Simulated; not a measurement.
**Debugging a calculation of Al2Ru**

Someone meant to compute Al2Ru with PBEsol, plane waves and PAW and wrote this input.

```yaml
crystal:
  lattice:
    - [0.0, 3.9898374997, 4.3915250777]
    - [2.3524746913, 0.0, 4.3915250777]
    - [2.3524746913, 3.9898374997, 0.0]
  atoms:
    - { symbol: Al, position: [1.1762, 0.6309, 2.1958] }
    - { symbol: Al, position: [1.1762, 3.359, 2.1958] }
    - { symbol: Al, position: [2.3525, 1.364, 4.3915] }
    - { symbol: Al, position: [2.3525, 6.6156, 4.3915] }
    - { symbol: Ru, position: [3.5287, 5.9848, 6.5873] }
    - { symbol: Ru, position: [2.3525, 3.9898, 4.3915] }
basis:
  ecutwfc: 420
kpoints:
  mp_grid: { grid: [6, 6, 6] }
hamiltonian:
  xc: pbesol
scf:
  occupations: { method: gaussian, width: 0.1 }
  max_iter: 76
output:
  forces: true
  stress: true
  eigenvalues: true
```

Command:

```bash
dft run input.yaml --threads 1 --pin off --max-ram 2560MiB --backend cpu --events-out ev --progress --plain --runs-dir out
```

Output, shortened (HF is the Harris–Foulkes energy, dr2 the density residual in eV):

```text
Pseudopotential: Al, paw, valence charge 3, recommended cutoff 420 eV (normal)
Pseudopotential: Ru, paw, valence charge 16, recommended cutoff 420 eV (normal)
Crystal: 6 atoms, lattice volume = 82.438 Å³
Basis set: ecut = 420 eV, 1625 PW (Γ), exchange–correlation on 80×72×64 points (8 copies of the dense FFT grid, shifted against one another)
Bands: 28, of which v1, the nominal top of the filled ones, is band 22 counted from 1 (21 counted from 0)
Symmetry: 1 space group operations
Space group: P1 (ITA 1), of the structure as read, at distance tolerance 4.4e-5 Å
k-points: 112 of 216 (time reversal used)
PAW frozen core: Al, regenerated for the run's functional, and the local potential with it (the file was generated under x = pbe(κ = 0.804, μ = 0.2195), c = pbe(β = 0.0667))
PAW frozen core: Ru, regenerated for the run's functional, and the local potential with it (the file was generated under x = pbe(κ = 0.804, μ = 0.2195), c = pbe(β = 0.0667))
Initial density: superposition of atomic densities, corrected by the library's trained network
SCF iter   1: HF=-13650.380511 eV  Δρ=3.67e-2  dr2=1.78e0
SCF iter   2: HF=-13650.097666 eV  Δρ=2.05e-2  dr2=5.14e-1
SCF iter   3: HF=-13649.957539 eV  Δρ=4.52e-3  dr2=2.47e-2
SCF iter   4: HF=-13649.949918 eV  Δρ=1.32e-3  dr2=2.21e-3
   ...
SCF iter   7: HF=-13649.949488 eV  Δρ=4.46e-5  dr2=2.18e-6
SCF iter   8: HF=-13649.949488 eV  Δρ=1.42e-5  dr2=2.10e-7
SCF iter   9: F=-13649.949488 eV  HF=-13649.949488 eV  Δρ=4.88e-6  dr2=1.61e-8
SCF 1 converged in 9 iterations: F = -13649.949488 eV  dr2 = 1.61e-8
SCF converged after 9 iterations
Free energy (F): -13649.949488 eV
E sigma→0 (E₀):  -13649.943136 eV
Entropy (-TS):   -0.012704 eV (-2.117 meV/atom)
Fermi energy:    13.436264 eV
--- Forces (eV/Å), atoms counted from 1 ---
  atom   1  Al    18.68800747   -47.13722180    39.59817774
  atom   2  Al   -19.61151054   -30.27309338   -37.20274203
  atom   3  Al   -15.26733313    29.31808479   -30.20602827
  atom   4  Al    23.98552008    18.99339352    44.07690065
  atom   5  Ru     5.89967539    43.46025549     7.09401663
  atom   6  Ru   -13.69446514   -14.36124772   -23.36041938
--- Stress (GPa, compression-positive) ---
      101.941867      16.342494     185.061082
       16.342469     347.841256      20.857701
      185.061074      20.857793     347.528094
  P = ⅓ Tr σ = 265.7704 GPa (2657.704 kbar)
```

Question: The run converged, but its numbers aren't those of the intended crystal and state. Why?

Answer: The fault is Cartesian positions typed as fractional ones. The positions, taken modulo the cell, no longer form the crystal. The cure is fractional positions.

The change to the input (which also takes the mesh and smearing and iteration limit of the reference run):

```diff
 crystal:
   atoms:
-    - { symbol: Al, position: [1.1762, 0.6309, 2.1958] }
-    - { symbol: Al, position: [1.1762, 3.359, 2.1958] }
-    - { symbol: Al, position: [2.3525, 1.364, 4.3915] }
-    - { symbol: Al, position: [2.3525, 6.6156, 4.3915] }
-    - { symbol: Ru, position: [3.5287, 5.9848, 6.5873] }
-    - { symbol: Ru, position: [2.3525, 3.9898, 4.3915] }
+    - { symbol: Al, position: [0.07906103, 0.42093897, 0.07906103] }
+    - { symbol: Al, position: [0.42093897, 0.07906103, 0.42093897] }
+    - { symbol: Al, position: [0.17093897, 0.82906103, 0.17093897] }
+    - { symbol: Al, position: [0.82906103, 0.17093897, 0.82906103] }
+    - { symbol: Ru, position: [0.75, 0.75, 0.75] }
+    - { symbol: Ru, position: [0.5, 0.5, 0.5] }
 kpoints:
-  mp_grid: { grid: [6, 6, 6] }
+  mp_grid: { grid: [10, 10, 10] }
 scf:
-  occupations: { method: gaussian, width: 0.1 }
-  max_iter: 76
+  occupations: { method: gaussian, width: 0.01 }
```

The mended run converges, with a pressure of -0.53 GPa, a largest force of 0.015 eV/Å, a gap on the mesh of 0.08 eV. The faulty run's energy lay 14.23 eV per atom higher.

Time of the mended run: 25 s on 1 thread of Intel(R) Xeon(R) Processor @ 2.70GHz, with other jobs on the host, peak memory 0.57 GiB.